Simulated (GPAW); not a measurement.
# GaN (P6_3mc) in GPAW: further runs

One crystal, GaN, is run at these levels: optB88-vdW, BEEF-vdW, PBE; tasks: equation of state, band structure.

Everything below comes from runs of GPAW 26.7.0. Logs are shortened: lines on timing, memory, paths and dates and some standing lists are left out, and cuts for length are marked. The log counts tension as positive stress, the text compression.

**The experiment to reproduce.**

From “Studying electronic properties in GaN without electrical contacts using γ-γ vs e−-γ Perturbed Angular Correlations”, 2019, pmc:6823545, for a bulk crystal of GaN: band gap 3.503 ± 0.005 eV (direct).

How close the calculation comes is told below.

## 1. Starting point

The structure is hexagonal, space group P6_3mc (No. 186). Conventional cell: a = 3.180 Å, b = 3.180 Å, c = 5.166 Å, α = 90.00°, β = 90.00°, γ = 120.00°. Ga (site symmetry 3m) has 4 N at 1.94 to 1.95 Å as nearest neighbours. N (site symmetry 3m) is surrounded by 4 Ga at 1.94 to 1.95 Å.

## 2. Equation of state, optB88-vdW

The input, run.py:

```python
from ase.eos import EquationOfState
from ase.io import Trajectory
from ase.spacegroup import crystal
from ase.units import GPa
from gpaw import GPAW, PW

# Ga 2b
# N 2b
atoms = crystal(['Ga', 'N'],
                basis=[[0.6666666667, 0.3333333333, 0.5],
                       [0.6666666667, 0.3333333333, 0.875]],
                spacegroup=186, setting=1,  # P6_3mc
                cellpar=[3.18, 3.18, 5.166, 90.0, 90.0, 120.0],
                primitive_cell=True)

traj = Trajectory('eos.traj', 'w')
volumes, energies = [], []
for x in [0.94, 0.96, 0.98, 1.0, 1.02, 1.04, 1.06]:
    a = atoms.copy()
    a.set_cell(atoms.cell * x**(1 / 3), scale_atoms=True)
    calc = GPAW(mode=PW(800),
                xc={'name': 'optB88-vdW', 'backend': 'libvdwxc'},
                kpts={'size': (7, 7, 4), 'gamma': True},
                occupations={'name': 'fermi-dirac', 'width': 0.05},
                nbands=18,
                convergence={'density': 1e-05, 'energy': 1e-05},
                maxiter=150,
                legacy_gpaw=True,
                txt=f'eos-{x:.2f}.txt')
    a.calc = calc
    energies.append(a.get_potential_energy(force_consistent=True))
    volumes.append(a.get_volume())
    calc.write(f'eos-{x:.2f}.gpw')
    traj.write(a)
    print(f'{x:.2f} {volumes[-1]:10.4f} A^3 {energies[-1]:14.6f} eV', flush=True)

v0, e0, B = EquationOfState(volumes, energies, eos='birchmurnaghan').fit()
print(f'V0 = {v0:.4f} A^3, E0 = {e0:.6f} eV, B0 = {B / GPa:.2f} GPa')
```

Potentials or basis: GPAW PAW data sets (gpaw-data 1.2.1), pw.

Command:

```sh
> OMP_NUM_THREADS=1 python run.py
```

Output:

```text
___ ___ ___ _ _ _
 |   |   |_  | | | |
 | | | | | . | | | |
 |__ |  _|___|_____|  26.7.0
 |___|_|

Input parameters:
  convergence: {density: 1e-05,
                energy: 1e-05}
  kpts: {gamma: True,
         size: (7, 7, 4)}
  maxiter: 150
  mode: {ecut: 800.0,
         name: pw}
  nbands: 18
  occupations: {name: fermi-dirac,
                width: 0.05}
  xc: {backend: libvdwxc,
       name: optB88-vdW}

System changes: positions, numbers, cell, pbc, initial_charges, initial_magmoms

Initialize ...

species:
  Ga:
    name:    Gallium
    Z:       31.0
    valence: 3
    core:    28
    charge:  0.0  # [|e|]
    compensation charges:
      type: gauss
      rc: 0.37  # [Å]
      lmax: 2
    cutoffs:
      filter: 2.06  # [Å]
      core: 4.17  # [Å]
    projectors
    | kind |    occ | energy [eV] | rcut [Å] |
    |------|--------|-------------|----------|
    |   4s |  2.000 |      -8.945 |    1.164 |
    |   4p |  1.000 |      -2.580 |    1.164 |
    |    s |        |      18.266 |    1.164 |
    |    p |        |      24.631 |    1.164 |
    |    d |        |       0.000 |    1.164 |

    Using partial waves for Ga as LCAO basis

  N:
    name:    Nitrogen
    Z:       7.0
    valence: 5
    core:    2
    charge:  0.0  # [|e|]
    compensation charges:
      type: gauss
      rc: 0.18  # [Å]
      lmax: 2
    cutoffs:
      filter: 1.11  # [Å]
      core: 0.96  # [Å]
    projectors
    | kind |    occ | energy [eV] | rcut [Å] |
    |------|--------|-------------|----------|
    |   2s |  2.000 |     -18.583 |    0.603 |
    |   2p |  3.000 |      -7.089 |    0.529 |
    |    s |        |       8.629 |    0.603 |
    |    p |        |      20.123 |    0.529 |
    |    d |        |       0.000 |    0.577 |

    Using partial waves for N as LCAO basis

Reference energy: -108732.786066  # eV

Spin-paired calculation

Convergence criteria:
 Maximum [total energy] change in last 3 cyles: 1e-05 eV / valence electron
 Maximum integral of absolute [dens]ity change: 1e-05 electrons / valence electron
 Maximum integral of absolute [eigenst]ate change: 4e-08 eV^2 / valence electron
 Maximum number of scf [iter]ations: 150
 (Square brackets indicate name in SCF output, whereas a 'c' in
 the SCF output indicates the quantity has converged.)

Symmetries present (total): 6

  ( 1  1  0)  ( 1  0  0)  ( 0  1  0)  ( 0 -1  0)  (-1  0  0)  (-1 -1  0)
  ( 0 -1  0)  ( 0  1  0)  (-1 -1  0)  (-1  0  0)  ( 1  1  0)  ( 1  0  0)
  ( 0  0  1)  ( 0  0  1)  ( 0  0  1)  ( 0  0  1)  ( 0  0  1)  ( 0  0  1)

196 k-points: 7 x 7 x 4 Monkhorst-Pack grid + [0.000000,0.000000,1/8]
28 k-points in the irreducible part of the Brillouin zone
       k-points in crystal coordinates                weights
   0:     0.00000000    0.00000000    0.00000000          1/196
   1:     0.00000000    0.00000000    0.25000000          2/196
   2:     0.00000000    0.00000000    0.50000000          1/196
   3:     0.14285714    0.00000000   -0.25000000          6/196
   4:     0.14285714    0.00000000    0.00000000          6/196
   5:     0.14285714    0.00000000    0.25000000          6/196
   6:     0.14285714    0.00000000    0.50000000          6/196
   7:     0.28571429   -0.14285714    0.00000000          6/196
   8:     0.28571429   -0.14285714    0.25000000         12/196
   9:     0.28571429   -0.14285714    0.50000000          6/196
          ...
  27:     0.42857143    0.42857143    0.50000000          6/196

Wave functions: Plane wave expansion
  Cutoff energy: 800.000 eV
  Number of coefficients (min, max): 2165, 2200
  Pulay-stress correction: 0.000000 eV/Ang^3 (de/decut=0.000000)
  Using FFTW library
  ScaLapack parameters: grid=1x1, blocksize=None
  Wavefunction extrapolation:
    Improved wavefunction reuse through dual PAW basis

Occupation numbers: Fermi-Dirac:
  width: 0.0500  # eV

Eigensolver
   Davidson(niter=2)

Densities:
  Coarse grid: 21*21*35 grid
  Fine grid: 42*42*70 grid
  Total Charge: 0.000000

Density mixing:
  Method: separate
  Backend: msr1
  Linear mixing parameter: 0.05
  old densities: 10
  Width of damping distribution: 1.1
  Damping of long wavelength oscillations: 20

Hamiltonian:
  XC and Coulomb potentials evaluated on a 42*42*70 grid
  Using the optB88 Exchange-Correlation functional
  External potential:
    NoExternalPotential

XC parameters: optB88 with libvdwxc
  Mode: serial
  Semilocal: GGA_X_OPTB88_VDW+LDA_C_PW with 2 nearest neighbor stencil
  Corresponding non-local functional: vdW-DF
  Local blocksize: 42 x 42 x 70
  PAW datasets: PBE

Number of atoms: 4
Number of atomic orbitals: 16
Number of bands in calculation: 18
Number of valence electrons: 16
Bands to converge: occupied

... initialized

Initializing position-dependent things.

Density initialized from atomic densities
Creating initial wave functions:
  16 bands from LCAO basis set
  2 bands from random numbers

           N

           Ga
        N

        Ga

Atomic positions and initial magnetic moments

Positions:
   0 Ga     1.557542    0.899247    2.530271    ( 0.0000,  0.0000,  0.0000)
   1 Ga    -0.000000    1.798494    0.000000    ( 0.0000,  0.0000,  0.0000)
   2 N      1.557542    0.899247    4.427974    ( 0.0000,  0.0000,  0.0000)
   3 N     -0.000000    1.798494    1.897703    ( 0.0000,  0.0000,  0.0000)

Unit cell:
           periodic     x           y           z      points  spacing
  1. axis:    yes    3.115084    0.000000    0.000000    21     0.1285
  2. axis:    yes   -1.557542    2.697742    0.000000    21     0.1285
  3. axis:    yes    0.000000    0.000000    5.060542    35     0.1446

  Lengths:   3.115084   3.115084   5.060542
  Angles:   90.000000  90.000000 120.000000

Effective grid spacing dv^(1/3) = 0.1402

iter:   1   -77.634001
iter:   2   -76.491205   -1.96  -0.54
iter:   3   -73.256783   -0.43  -0.59
iter:   4   -73.240898   -2.34  -1.24
iter:   5   -73.235548   -2.41  -1.41
iter:   6   -73.229932   -3.39  -2.10
iter:   7   -73.229908   -4.42  -2.83
iter:   8   -73.229882c  -6.00  -3.22
iter:   9   -73.229882c  -6.45  -3.99
iter:  10   -73.229882c  -7.61c -4.22
iter:  11   -73.229882c  -8.22c -5.02c

Converged after 11 iterations.

Dipole moment: (0.000002, -0.000001, 1.395218) |e|*Ang

Energy contributions relative to reference atoms: (reference = -108732.786066)

Kinetic:       +101.007615
Potential:      -87.621433
External:        +0.000000
XC:             -86.918931
Entropy (-ST):   -0.000000
Local:           +0.302866
SIC:             +0.000000
--------------------------
Free energy:    -73.229882
Extrapolated:   -73.229882

Non-local optB88 correlation energy: 2.280274
Semilocal GGA_X_OPTB88_VDW+LDA_C_PW energy: -240.656539
(Not including atomic contributions)
Showing only first 2 kpts
 Kpt  Band  Eigenvalues  Occupancy
  0     6      7.18259    2.00000
  0     7      7.18263    2.00000
  0     8      9.81045    0.00000
  0     9     12.10271    0.00000

  1     6      7.01034    2.00000
  1     7      7.01037    2.00000
  1     8     10.92604    0.00000
  1     9     12.20724    0.00000

Fermi level: 8.23017

Gap: 2.628 eV
Transition (v -> c):
  (s=0, k=0, n=7, [0.00, 0.00, 0.00]) -> (s=0, k=0, n=8, [0.00, 0.00, 0.00])
No difference between direct/indirect transitions
Writing to eos-0.94.gpw (mode='')
```

Wall time 1.9 min (1 thread of Intel Xeon Platinum 8488C (Sapphire Rapids), shared host); peak memory 0.24 GiB.

Results:

```
Equilibrium volume                        : 12.14 Å³/atom (rough: see the caveat)
Bulk modulus at fixed shape and positions : 180 GPa (rough)
```

Energy against volume, from the lowest point:
```tsv
volume (Å³/atom)	energy (meV/atom)
10.632	135.92
10.858	93.94
11.084	60.85
11.310	35.73
11.537	17.75
11.763	5.84
11.989	0.00
```

Caveat: the data sets keep Ga 3d, Li 1s and Be 1s frozen, and some such compounds lay over 1.5 % in volume off other programs; the minimum lies near or beyond the end of the volumes run; the cell was scaled at fixed shape and fractional positions, which overstates the stiffness of a crystal with free parameters, most of all of layers and chains; the PAW data sets were made with another functional, which shifts forces and pressure a little.

[end of part 1 of 2]
